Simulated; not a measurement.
Convergence test, MnGa4

All numbers below come from DFT PBE, scalar-relativistic, plane waves, PAW.

```cif
data_structure
_symmetry_space_group_name_H-M 'P 1'
_symmetry_Int_Tables_number 1
_cell_length_a 4.8010
_cell_length_b 4.8010
_cell_length_c 4.8010
_cell_angle_alpha 109.471
_cell_angle_beta 109.471
_cell_angle_gamma 109.471
_cell_volume 85.19
loop_
_atom_site_label
_atom_site_type_symbol
_atom_site_fract_x
_atom_site_fract_y
_atom_site_fract_z
_atom_site_occupancy
Mn1 Mn 0.00000 0.00000 0.00000 1
Ga1 Ga 0.00000 0.00000 0.50000 1
Ga2 Ga 0.00000 0.50000 0.00000 1
Ga3 Ga 0.50000 0.00000 0.00000 1
Ga4 Ga 0.50000 0.50000 0.50000 1
```

```json
{"plane-wave cutoff": "420 eV", "Γ-centred k-mesh": "10×10×10", "occupation rule": "Gaussian smearing, 0.1 eV", "list of starting moments (μB, in atom order)": "0.69 0 0 0 0", "check for lower electronic states after the SCF": "on", "valence charge of the PAW sets": "Mn 15, Ga 13"}
```

The atoms are held and the ratio of density to wavefunction cutoff is swept. Energies are extrapolated to zero smearing and count from the reference run, 9. The cell isn't necessarily relaxed at this level. Pressure is positive in compression.

```
ratio  ΔE (meV/atom) P (GPa) cell moment (μB)
    2          -12.7     3.52              0.58
    3          -0.22     2.80              0.58
    9           0.00     2.78              0.58
```

Moments started parallel; other magnetic orders weren't tried and can lie lower.

Cost: 3 runs of about 1.1 core-minutes in all, on Intel Xeon 6975P-C (Granite Rapids) (shared hosts).